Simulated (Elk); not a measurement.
**AgBr: equation of state with PBEsol**

AgBr:

```xyz
2
Lattice="0.0000 2.8702 2.8702 2.8702 0.0000 2.8702 2.8702 2.8702 0.0000" Properties=species:S:1:pos:R:3 pbc="T T T"
Ag    0.0000    0.0000    0.0000
Br    2.8702    2.8702    2.8702
```

```
Program             : Elk 11.2.3 (patched build)
Task                : equation of state
Functional          : PBEsol
Potentials or basis : APW+lo converged
rgkmax              : 10
k mesh              : 8 × 8 × 8
Occupations         : fermi-dirac, width 0.05 eV
Spin                : no spin polarisation
Muffin-tin radii    : Br 2.4, Ag 2.6 bohr
gmaxvr              : 20
lmaxapw             : 10
lmaxo               : 8
nrmtscf             : 1.5
nxlo                : 2
lorbcnd             : yes
nempty              : 8
epspot              : 1e-06
epsengy             : 1e-05
maxscl              : 120
tforce              : yes
```

```
Equilibrium volume                      : 22.84 Å³/atom
Bulk modulus                            : 52 GPa
Pressure derivative of the bulk modulus : 5.4 (rough: it moves with the points fitted)
```

Energy against volume, from the lowest point:
| volume (Å³/atom) | energy (meV/atom) |
| --- | --- |
| 22.225 | 2.70 |
| 22.698 | 0.00 |
| 23.171 | 0.63 |
| 23.644 | 4.16 |
| 24.116 | 10.30 |
| 25.062 | 28.92 |

All runs of the series together: 63 s on 4 threads of AMD EPYC 9R45 96-Core Processor (Zen 5), on a shared host.
